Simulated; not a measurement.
**In$_{3}$GaN$_{4}$: pressure against volume**

In$_{3}$GaN$_{4}$, P3m1, a = 3.455 Å, c = 11.249 Å. The structure is a Materials Project entry; whether it is the stable form wasn't checked. The program: r2SCAN, PAW, 500 eV, Γ-centred 12×12×4 mesh on 8 atoms, Gaussian smearing 0.01 eV; no spin polarisation. Shape and atoms are relaxed at each volume; pressure is positive in compression.

| V (Å³/atom) | P (GPa) |
| --- | --- |
| 13.664 | 10.55 |
| 14.100 | ? |
| 14.537 | 0.00 |
| 14.973 | -4.12 |
| 15.409 | -7.60 |

Problem. Take V0 = 14.537 Å³/atom, fit the third-order Birch–Murnaghan form to the other rows, and predict the missing pressure.

Solution. With the Eulerian strain f = ½[(V0/V)^(2/3) − 1] and y = P/[3f(1 + 2f)^(5/2)], the form is the line y = B0 + 1.5 B0 (B0′ − 4) f. Rows (f, y): 0.02108, 150.5; -0.00975, 148.0; -0.01905, 146.5. Means f = -0.002573, y = 148.33; Σ(Δf)² = 0.0008825, ΣΔfΔy = 0.08385; the slope is their ratio. y = 148.6 + 95.02 f GPa, so B0 = 148.6 GPa and B0′ = 4 + 2 × (95.02)/(3 × 148.6) = 4.43. At V = 14.100, f = 0.01028, y = 149.58 and P = 4.85 GPa. The run gave 4.84 GPa, so the fit is 0.01 GPa too high, within the rms miss on the fitted rows (0.01 GPa).

Wall times with 8 atoms in the input, where recorded: r2SCAN fixed-volume relaxation (4 runs), 2 to 2.6 min each; r2SCAN cell relaxation, 3.4 min. They ran on 2 threads of Arm Neoverse V2. Each time covers all that its run computed. The hosts were shared with other jobs. The program was a development build.
